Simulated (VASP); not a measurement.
# TiPt (Pm-3m) in VASP: a series of runs

The runs below take TiPt through single point, relaxation of cell and atoms, with PBE.

Program: VASP 6.6.1. These are calculated values, not measurements. Logs are shortened: lines on timing, memory, paths and dates and some standing lists are left out, and cuts for length are marked.

## (1) The cell of the first run

It takes space group Pm-3m (No. 221, cubic). The conventional cell has a = 3.181 Å, b = 3.181 Å, c = 3.181 Å, α = 90.00°, β = 90.00°, γ = 90.00°. Ti (site symmetry m-3m) has 8 Pt at 2.75 Å as nearest neighbours. Pt (site symmetry m-3m) has 8 Ti at 2.75 Å as nearest neighbours.

The cell comes from a database or a generator and needn't be the stable form of this composition.

## (2) Single point, PBE (cell and atoms relaxed from 0.97 times the given volume)

The input, INCAR:

```
PREC = Accurate ; ENCUT = 520
EDIFF = 1E-7 ; ISMEAR = -1
SIGMA = 0.05 ; LREAL = False
LASPH = True ; NELM = 60
ALGO = Normal ; ISIF = 2
LWAVE = False ; LCHARG = False
GGA = PE ; NBANDS = 18
```

The input, KPOINTS:

```
regular mesh
0
Gamma
  10 10 10
```

The input, POSCAR:

```
TiPt
1.0
    3.1805875269      0.0000000000      0.0000000000
    0.0000000000      3.1805875269      0.0000000000
    0.0000000000      0.0000000000      3.1805875269
Ti Pt
1 1
Direct
    0.5000000000      0.5000000000      0.5000000000
    0.0000000000      0.0000000000      0.0000000000
```

Potentials or basis: VASP PAW PBE potentials, release 64 (Ti_sv, Pt).

On the command line:

```bash
cat potpaw_PBE.64/Ti_sv/POTCAR potpaw_PBE.64/Pt/POTCAR > POTCAR
mpirun -np 1 vasp_std > vasp.out
```

OUTCAR:

```text
PREC = Accurate
   ENCUT = 520
   EDIFF = 1E-7
   ISMEAR = -1
   LREAL = False
   LASPH = True
   NELM = 60
   ISIF = 2
   GGA = PE

 ion  position               nearest neighbor table
   1  0.500  0.500  0.500-   2 2.75   2 2.75   2 2.75   2 2.75   2 2.75   2 2.75   2 2.75   2 2.75

   2  0.000  0.000  0.000-   1 2.75   1 2.75   1 2.75   1 2.75   1 2.75   1 2.75   1 2.75   1 2.75

  LATTYP: Found a simple cubic cell.
 ALAT       =     3.1805875269

  Lattice vectors:

 A1 = (   3.1805875269,   0.0000000000,   0.0000000000)
 A2 = (   0.0000000000,   3.1805875269,   0.0000000000)
 A3 = (   0.0000000000,   0.0000000000,   3.1805875269)

Analysis of symmetry for initial positions (statically):
=====================================================================
 Subroutine PRICEL returns:
 Original cell was already a primitive cell.

 Routine SETGRP: Setting up the symmetry group for a
 simple cubic supercell.

 Subroutine GETGRP returns: Found 48 space group operations
 (whereof 48 operations were pure point group operations)
 out of a pool of 48 trial point group operations.

The static configuration has the point symmetry O_h .

Analysis of symmetry for dynamics (positions and initial velocities):
=====================================================================
 Subroutine PRICEL returns:
 Original cell was already a primitive cell.

 Routine SETGRP: Setting up the symmetry group for a
 simple cubic supercell.

 Subroutine GETGRP returns: Found 48 space group operations
 (whereof 48 operations were pure point group operations)
 out of a pool of 48 trial point group operations.

The dynamic configuration has the point symmetry O_h .

 Subroutine INISYM returns: Found 48 space group operations
 (whereof 48 operations are pure point group operations),
 and found     1 'primitive' translations

----------------------------------------------------------------------------------------

                                     Primitive cell

  volume of cell :      32.1753

  direct lattice vectors                    reciprocal lattice vectors
     3.180587527  0.000000000  0.000000000     0.314407320  0.000000000  0.000000000
     0.000000000  3.180587527  0.000000000     0.000000000  0.314407320  0.000000000
     0.000000000  0.000000000  3.180587527     0.000000000  0.000000000  0.314407320

  length of vectors
     3.180587527  3.180587527  3.180587527     0.314407320  0.314407320  0.314407320

  position of ions in fractional coordinates (direct lattice)
     0.500000000  0.500000000  0.500000000
     0.000000000  0.000000000  0.000000000

  ion indices of the primitive-cell ions
   primitive index   ion index
                 1           1
                 2           2

----------------------------------------------------------------------------------------

 KPOINTS: regular mesh

Automatic generation of k-mesh.
 Grid dimensions read from file:
 generate k-points for:   10   10   10

 Generating k-lattice:

  Cartesian coordinates                     Fractional coordinates (reciprocal lattice)
     0.031440732  0.000000000  0.000000000     0.100000000  0.000000000  0.000000000
     0.000000000  0.031440732  0.000000000     0.000000000  0.100000000  0.000000000
     0.000000000  0.000000000  0.031440732     0.000000000  0.000000000  0.100000000

  Length of vectors
     0.031440732  0.031440732  0.031440732

  Shift w.r.t. Gamma in fractional coordinates (k-lattice)
     0.000000000  0.000000000  0.000000000

 Subroutine IBZKPT returns following result:
 ===========================================

 Found     56 irreducible k-points:

 Following reciprocal coordinates:
            Coordinates               Weight
  0.000000  0.000000  0.000000      1.000000
  0.100000  0.000000  0.000000      6.000000
  0.200000  0.000000  0.000000      6.000000
  0.300000  0.000000  0.000000      6.000000
  0.400000  0.000000  0.000000      6.000000
  0.500000  0.000000  0.000000      3.000000
[... 16 lines left out ...]
  0.200000  0.100000  0.100000     24.000000
  0.300000  0.100000  0.100000     24.000000
 [... further k-points ...]
   k-points           NKPTS =     56   k-points in BZ     NKDIM =     56   number of bands    NBANDS=     18
   number of dos      NEDOS =    301   number of ions     NIONS =      2
   total plane-waves  NPLWV =  13824
   dimension x,y,z NGX =    24 NGY =   24 NGZ =   24
   dimension x,y,z NGXF=    48 NGYF=   48 NGZF=   48
   ions per type =               1   1
   NGX,Y,Z   is equivalent  to a cutoff of  12.54, 12.54, 12.54 a.u.
   NGXF,Y,Z  is equivalent  to a cutoff of  25.09, 25.09, 25.09 a.u.
 SYSTEM =  unknown system
   PREC   = accura    normal or accurate (medium, high low for compatibility)
   ISTART =      0    job   : 0-new  1-cont  2-samecut
   ICHARG =      2    charge: 1-file 2-atom 10-const
   ISPIN  =      1    spin polarized calculation?
   LNONCOLLINEAR =      F non collinear calculations
   LSORBIT =      F    spin-orbit coupling
   LASPH  =      T    aspherical Exc in radial PAW
   ENCUT  =  520.0 eV  38.22 Ry    6.18 a.u.   5.91  5.91  5.91*2*pi/ulx,y,z
   NELM   =     60;   NELMIN=  2; NELMDL= -5     # of ELM steps
   EDIFF  = 0.1E-06   stopping-criterion for ELM
   LREAL  =      F    real-space projection
   EDIFFG = 0.1E-05   stopping-criterion for IOM
   NSW    =      0    number of steps for IOM
   IBRION =     -1    ionic relax: 0-MD 1-quasi-New 2-CG
   NFREE  =      0    steps in history (QN), initial steepest desc. (CG)
   ISIF   =      2    stress and relaxation
   ISYM   =      2    0-nonsym 1-usesym 2-fastsym
   POTIM  = 0.5000    time-step for ionic-motion
   TEBEG  =    0.0;   TEEND  =   0.0 temperature during run
   PSTRESS=    0.0 pullay stress
   NELECT =      22.0000    total number of electrons
   NUPDOWN=      -1.0000    fix difference up-down
   EMIN   =  10.00;   EMAX   =-10.00  energy-range for DOS
   EFERMI =   0.00;   METHOD = LEGACY
   ISMEAR =    -1;   SIGMA  =   0.05  broadening in eV -4-tet -1-fermi 0-gaus
   EFERMI_NEDOS =   21; number of points for ismear=-14 and -15
   IALGO  =     38    algorithm
   IMIX   =      4    mixing-type and parameters
     AMIX     =   0.40;   BMIX     =  1.00
     AMIX_MAG =   1.60;   BMIX_MAG =  1.00
  volume/ion in A,a.u.               =      16.09       108.56
  Fermi-wavevector in a.u.,A,eV,Ry     =   1.442254  2.725465 28.301426  2.080096
  Thomas-Fermi vector in A             =   2.560795
   LORBIT       =      0    0 simple, 1 ext, 2 COOP (PROOUT), +10 PAW based schemes
   GGA     = PE    functional components
   LHFCALC =     F    Hartree Fock is set to
   AEXX    =    0.0000 exact exchange contribution
   IVDW    =     0    specifies the selected vdW correction
   LEPSILON=     F    determine dielectric tensor
   LRPA    =     F    only Hartree local field effects (RPA)
 non-spin polarized calculation
  energy-cutoff  :      520.00
  volume of cell :       32.18
 maximum number of plane-waves:       912
 NGX is ok and might be reduce to    24
   NGX = 11   NGY = 11   NGZ = 11

 number of electron      21.9999999 magnetization

 Free energy of the ion-electron system (eV)
  ---------------------------------------------------
  ext. energy  EPLUGINS =         0.00000000
  ---------------------------------------------------
  free energy    TOTEN  =       -15.51248740 eV

  energy without entropy =      -15.49162686  energy(sigma->0) =      -15.50205713

 E-fermi :  10.2004     XC(G=0): -12.4862

 val. band max:       10.1726683034   @ k =   0.5000   0.2000   0.1000
 cond. band min:      10.2174439669   @ k =   0.4000   0.4000   0.0000
 fundamental gap:      0.0447756635
 Fermi energy:        10.2003999923

 k-point     1 :       0.0000    0.0000    0.0000
  band No.  band energies     occupation
      1     -47.4478      2.00000
      2     -23.5993      2.00000
      3     -23.5993      2.00000
      4     -23.5993      2.00000
      5       1.5522      2.00000
      6       4.6048      2.00000
[... 10 lines left out ...]
     17      17.7071      0.00000
     18      17.7071      0.00000

 k-point     2 :       0.1000    0.0000    0.0000
  band No.  band energies     occupation
      1     -47.4463      2.00000
      2     -23.6152      2.00000
      3     -23.5986      2.00000
      4     -23.5986      2.00000
      5       1.7417      2.00000
      6       4.6792      2.00000
[... 10 lines left out ...]
     17      18.2454      0.00000
     18      18.2454      0.00000

 k-point     3 :       0.2000    0.0000    0.0000
  band No.  band energies     occupation
      1     -47.4426      2.00000
      2     -23.6564      2.00000
      3     -23.5966      2.00000
      4     -23.5966      2.00000
      5       2.2808      2.00000
      6       4.8895      2.00000
[... 10 lines left out ...]
     17      19.5786      0.00000
     18      19.5786      0.00000

 k-point     4 :       0.3000    0.0000    0.0000
  band No.  band energies     occupation
      1     -47.4379      2.00000
      2     -23.7071      2.00000
      3     -23.5942      2.00000
      4     -23.5942      2.00000
      5       3.0641      2.00000
      6       5.1907      2.00000
[... 10 lines left out ...]
     17      21.3175      0.00000
     18      21.3175      0.00000

 k-point     5 :       0.4000    0.0000    0.0000
  band No.  band energies     occupation
      1     -47.4342      2.00000
      2     -23.7478      2.00000
      3     -23.5922      2.00000
      4     -23.5922      2.00000
      5       3.8420      2.00000
      6       5.4851      2.00000
[... 10 lines left out ...]
     17      23.1768      0.00000
     18      23.1768      0.00000

 k-point     6 :       0.5000    0.0000    0.0000
  band No.  band energies     occupation
      1     -47.4327      2.00000
      2     -23.7632      2.00000
      3     -23.5915      2.00000
      4     -23.5915      2.00000
      5       4.1871      2.00000
      6       5.6158      2.00000
[... 10 lines left out ...]
     17      24.3730      0.00000
     18      24.3950      0.00000

 k-point     7 :       0.1000    0.1000    0.0000
  band No.  band energies     occupation
      1     -47.4449      2.00000
      2     -23.6161      2.00000
      3     -23.6123      2.00000
      4     -23.5978      2.00000
      5       1.9269      2.00000
      6       4.7708      2.00000
[... 10 lines left out ...]
     17      17.4800      0.00000
     18      18.6903      0.00000

 k-point     8 :       0.2000    0.1000    0.0000
  band No.  band energies     occupation
      1     -47.4412      2.00000
      2     -23.6552      2.00000
      3     -23.6115      2.00000
      4     -23.5956      2.00000
      5       2.4514      2.00000
      6       4.9749      2.00000
[... 10 lines left out ...]
     17      18.6058      0.00000
     18      19.8652      0.00000
[... 229 lines left out ...]
     17      16.7243      0.00000
     18      19.9177      0.00000

 k-point    20 :       0.5000    0.4000    0.0000
  band No.  band energies     occupation
      1     -47.4217      2.00000
      2     -23.7358      2.00000
      3     -23.7196      2.00000
      4     -23.5766      2.00000
      5       4.3804      2.00000
      6       4.5255      2.00000
[... 10 lines left out ...]
     17      16.5933      0.00000
     18      19.4398      0.00000

 k-point    21 :       0.5000    0.5000    0.0000
  band No.  band energies     occupation
      1     -47.4206      2.00000
      2     -23.7329      2.00000
      3     -23.7329      2.00000
      4     -23.5750      2.00000
      5       4.3476      2.00000
      6       4.4152      2.00000
[... 10 lines left out ...]
     17      16.1146      0.00000
     18      19.0747      0.00000

 k-point    22 :       0.1000    0.1000    0.1000
  band No.  band energies     occupation
      1     -47.4435      2.00000
      2     -23.6165      2.00000
      3     -23.6116      2.00000
      4     -23.6116      2.00000
      5       2.1090      2.00000
      6       4.8939      2.00000
[... 10 lines left out ...]
     17      17.7833      0.00000
     18      17.8239      0.00000

 k-point    23 :       0.2000    0.1000    0.1000
  band No.  band energies     occupation
      1     -47.4399      2.00000
      2     -23.6538      2.00000
      3     -23.6112      2.00000
      4     -23.6096      2.00000
      5       2.6233      2.00000
      6       5.0798      2.00000
[... 10 lines left out ...]
     17      18.7052      0.00000
     18      19.0285      0.00000

 k-point    24 :       0.3000    0.1000    0.1000
  band No.  band energies     occupation
      1     -47.4354      2.00000
      2     -23.7030      2.00000
      3     -23.6073      2.00000
      4     -23.6072      2.00000
      5       3.3577      2.00000
      6       5.3442      2.00000
[... 10 lines left out ...]
     17      19.8976      0.00000
     18      20.5911      0.00000

 [... further k-points ...]

------------------------ aborting loop because EDIFF is reached ----------------------------------------

  FORCE on cell =-STRESS in cart. coord.  units (eV):
  Direction    XX          YY          ZZ          XY          YZ          ZX
  --------------------------------------------------------------------------------------
  -------------------------------------------------------------------------------------
  Total       -0.0428560     -0.0428560     -0.0428560      0.0000000      0.0000000     -0.0000000
  in kB       -2.1340271     -2.1340271     -2.1340271      0.0000000      0.0000000     -0.0000000
  external PRESSURE =      -2.1340271 kB  Pullay stress =       0.0000000 kB

 VOLUME and BASIS-vectors are now :
 -----------------------------------------------------------------------------
  energy-cutoff  :      520.00
  volume of cell :       32.18
      direct lattice vectors                 reciprocal lattice vectors
     3.180587527  0.000000000  0.000000000     0.314407320  0.000000000  0.000000000
     0.000000000  3.180587527  0.000000000     0.000000000  0.314407320  0.000000000
     0.000000000  0.000000000  3.180587527     0.000000000  0.000000000  0.314407320

 POSITION                                       TOTAL-FORCE (eV/Angst)
 -----------------------------------------------------------------------------------
      1.59029      1.59029      1.59029         0.000000      0.000000      0.000000
      0.00000      0.00000      0.00000         0.000000      0.000000      0.000000
 -----------------------------------------------------------------------------------
    total drift:                                0.000000      0.000000     -0.000000

  FREE ENERGIE OF THE ION-ELECTRON SYSTEM (eV)
  ---------------------------------------------------
  free  energy   TOTEN  =       -15.5124874022 eV

  energy  without entropy=      -15.4916268579  energy(sigma->0) =      -15.50205713
```

Run time: 18 s. Hardware: 1 thread of Intel Xeon Platinum 8488C (Sapphire Rapids), shared host; peak memory 0.16 GiB.

What came out:

* Free energy: -15.5125 eV
* Pressure: -0.2 GPa
* Band gap on the k mesh: none (metal or under the smearing width)

## (3) Relaxation of cell and atoms, PBE (cell and atoms relaxed from 0.97 times the given volume)

The input, INCAR:

```
SYSTEM = TiPt
ALGO = Normal
EDIFF = 1E-6
EDIFFG = -0.005
ENCUT = 600
GGA = PE
IBRION = 2
ISIF = 3
ISMEAR = -1
LASPH = .True.
LCHARG = .False.
LREAL = .False.
LWAVE = .False.
NELM = 60
NSW = 100
PREC = Accurate
SIGMA = 0.05
```

The input, KPOINTS:

```
k-points
0
Gamma
  10 10 10
  0 0 0
```

The input, POSCAR:

```
TiPt
1.0
    3.1471886123      0.0000000000      0.0000000000
    0.0000000000      3.1471886123      0.0000000000
    0.0000000000      0.0000000000      3.1471886123
Ti Pt
1 1
Direct
    0.5000000000      0.5000000000      0.5000000000
    0.0000000000      0.0000000000      0.0000000000
```

Potentials or basis: VASP PAW PBE potentials, release 64 (Ti_sv, Pt).

On the command line:

```bash
cat potpaw_PBE.64/Ti_sv/POTCAR potpaw_PBE.64/Pt/POTCAR > POTCAR
mpirun -np 1 vasp_std > vasp.out
```

It took 75 s on 1 thread of Intel Xeon Platinum 8488C (Sapphire Rapids), shared host; peak memory 0.19 GiB.

The run converged. Its results:

```yaml
Free_energy: -15.5120 eV
Relaxed_volume: 16.07 Å³/atom
Relaxed_cell: a = 3.179 Å, b = 3.179 Å, c = 3.179 Å, α = 90.00°, β = 90.00°, γ = 90.00°
Space_group_after_relaxing_to_0.05_Å: Pm-3m (No. 221)
Energy_gained_by_relaxing: 8.9 meV/atom
Ionic_steps: 4
Pressure_after_relaxing: 0.0 GPa
Band_gap_on_the_k_mesh: none (metal or under the smearing width)
```

The path:
| step | energy change (eV) | largest force (eV/Å) | pressure (GPa) | volume (Å³) |
| --- | --- | --- | --- | --- |
| 1 | 0.0000 | 0.0000 | 6.02 | 31.17 |
| 2 | 0.0315 | 0.0000 | -8.59 | 33.89 |
| 3 | -0.0177 | 0.0000 | -0.08 | 32.16 |
| 4 | -0.0178 | 0.0000 | -0.04 | 32.14 |

Final structure:
```yaml
crystal:
  lattice:
    - [3.17931, 0.00000, 0.00000]
    - [0.00000, 3.17931, 0.00000]
    - [0.00000, 0.00000, 3.17931]
  atoms:
    - { symbol: Ti, position: [0.50000, 0.50000, 0.50000] }
    - { symbol: Pt, position: [0.00000, 0.00000, 0.00000] }
```

Levels at points of the mesh, in eV from the Fermi level:
```tsv
k point	band 9	band 10	band 11	band 12	band 13	band 14
(0.00, 0.00, 0.00)	-2.97	-2.97	0.64	0.64	2.22	2.22
(0.50, 0.00, 0.00)	-3.37	-2.41	-1.02	-0.69	0.16	0.16
(0.50, 0.50, 0.00)	-1.46	-0.84	0.07	0.07	1.03	2.14
(0.50, 0.50, 0.50)	-1.95	-1.95	-1.40	-1.40	2.21	2.21
```
